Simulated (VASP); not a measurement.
# GdS (Fm-3m) in VASP: notebook, part 2 of 2

VASP 6.6.1.

**3. Relaxation of the atoms, RPBE+D3+U, collinear spin, antiferromagnetic start (cell strained at random at fixed volume)**

Input file run.py:

```python
from ase import Atoms
from ase.calculators.vasp import Vasp
from ase.optimize import FIRE

atoms = Atoms(
    ['Gd', 'Gd', 'S', 'S'],
    cell=[[2.787914, 2.779285, 5.533185], [2.837142, -2.777491, -0.025511], [2.833352, 2.773701, -0.019927]],
    scaled_positions=[[0.0, 0.0, 0.0], [0.5, 0.5, 0.0], [0.5, 0.0, 0.5], [0.0, 0.5, 0.5]],
    pbc=True,
)
atoms.set_initial_magnetic_moments([7.0, -7.0, 0.0, 0.0])
calc = Vasp(
    directory='calc',
    xc='rpbe',
    pp='PBE',
    setups={'base': 'minimal', 'S': '_h'},
    prec='Accurate',
    encut=900,
    ediff=1e-06,
    ismear=-5,
    sigma=0.05,
    lreal=False,
    lasph=True,
    nelm=100,
    algo='Normal',
    isif=2,
    lwave=True,
    lcharg=False,
    ispin=2,
    lorbit=11,
    lmaxmix=6,
    ldautype=1,
    ldauprint=1,
    ivdw=11,
    ldau_luj={'Gd': {'L': 3, 'U': 7, 'J': 0.5}},
    kpts=[5, 7, 8],
    gamma=True,
)
atoms.calc = calc
opt = FIRE(atoms, trajectory='relax.traj')
converged = opt.run(fmax=0.02, steps=40)
print('converged:', converged)

print('energy (eV):', atoms.get_potential_energy())
print('free energy (eV):', atoms.get_potential_energy(force_consistent=True))
print('forces (eV/A):')
print(atoms.get_forces())
print('stress (eV/A^3, Voigt):', atoms.get_stress())
print('Fermi level (eV):', calc.get_fermi_level())
print('moment (muB):', atoms.get_magnetic_moment())
print('site moments (muB):', atoms.get_magnetic_moments())
print('cell (A, degrees):', atoms.cell.cellpar())
print('volume (A^3):', atoms.get_volume())
print('scaled positions:')
print(atoms.get_scaled_positions())
```

Potentials or basis: VASP PAW PBE potentials, release 64 (Gd, S_h).

Run with:

```console
$ python run.py
```

It took 40 min on 1 thread of Intel Xeon Platinum 8488C (Sapphire Rapids), shared host; peak memory 1.3 GiB.

The run converged. Its results:

```
Free energy                                           : -39.4395 eV
Pressure after relaxing                               : 0.5 GPa
Band gap on the k mesh                                : none (metal or under the smearing width)
Net moment                                            : 0.00 μB per cell
Site moments                                          : Gd +6.90, -6.90; S +0.01, -0.01 μB
Valence electrons inside the program's atomic spheres : Gd 15.22; S 2.12
Dispersion energy per atom                            : -0.478 eV
```

Stress tensor (GPa, compression positive):
```
-1.86  0.07  0.35
 0.07  1.56 -0.06
 0.35 -0.06  1.78
```

Final structure:
```cif
data_structure
_symmetry_space_group_name_H-M 'P 1'
_symmetry_Int_Tables_number 1
_cell_length_a 6.7907
_cell_length_b 3.9705
_cell_length_c 3.9651
_cell_angle_alpha 88.780
_cell_angle_beta 54.860
_cell_angle_gamma 89.896
_cell_volume 87.39
loop_
_atom_site_label
_atom_site_type_symbol
_atom_site_fract_x
_atom_site_fract_y
_atom_site_fract_z
_atom_site_occupancy
Gd1 Gd 0.00000 0.00000 0.00000 1
Gd2 Gd 0.50000 0.50000 0.00000 1
S1 S 0.50000 0.00000 0.50000 1
S2 S 0.00000 0.50000 0.50000 1
```

Levels at points of the mesh, in eV from the Fermi level:
Spin up:
```
           k point  band 22  band 23  band 24  band 25  band 26  band 27
(0.00, 0.00, 0.00)    -3.42    -3.40    -2.32    -0.31    -0.10     0.01
(0.00, 0.00, 0.50)    -5.24    -5.20     1.73     1.81     2.43     2.50
```
Spin down:
| k point | band 20 | band 21 | band 22 | band 23 | band 24 | band 25 | band 26 | band 27 | band 28 |
| --- | --- | --- | --- | --- | --- | --- | --- | --- | --- |
| (0.00, 0.00, 0.00) | -3.98 | -3.50 | -3.42 | -3.40 | -2.32 | -0.31 | -0.10 | 0.01 | 0.54 |
| (0.00, 0.00, 0.50) | -5.38 | -5.35 | -5.24 | -5.20 | 1.73 | 1.81 | 2.50 | 2.59 | 2.64 |

Eigenvalues of the final occupation matrices:
| site | spin | trace | eigenvalues |
| --- | --- | --- | --- |
| site 1 f | 1 | 6.94 | 0.99 0.99 0.99 0.99 0.99 0.99 0.99 |
| site 1 f | 2 | 0.03 | 0.00 0.00 0.00 0.00 0.01 0.01 0.01 |
| site 2 f | 1 | 0.03 | 0.00 0.00 0.00 0.00 0.01 0.01 0.01 |
| site 2 f | 2 | 6.94 | 0.99 0.99 0.99 0.99 0.99 0.99 0.99 |

Caveat: the relaxation stopped at its first step, so nothing moved; the PAW data sets were made with another functional, which shifts forces and pressure a little; spin-orbit coupling is left out, which moves the levels of the heavy elements; pairwise dispersion overbinds metals, which lowers pressure and volume; tetrahedron occupations give inexact forces and stress in metals.
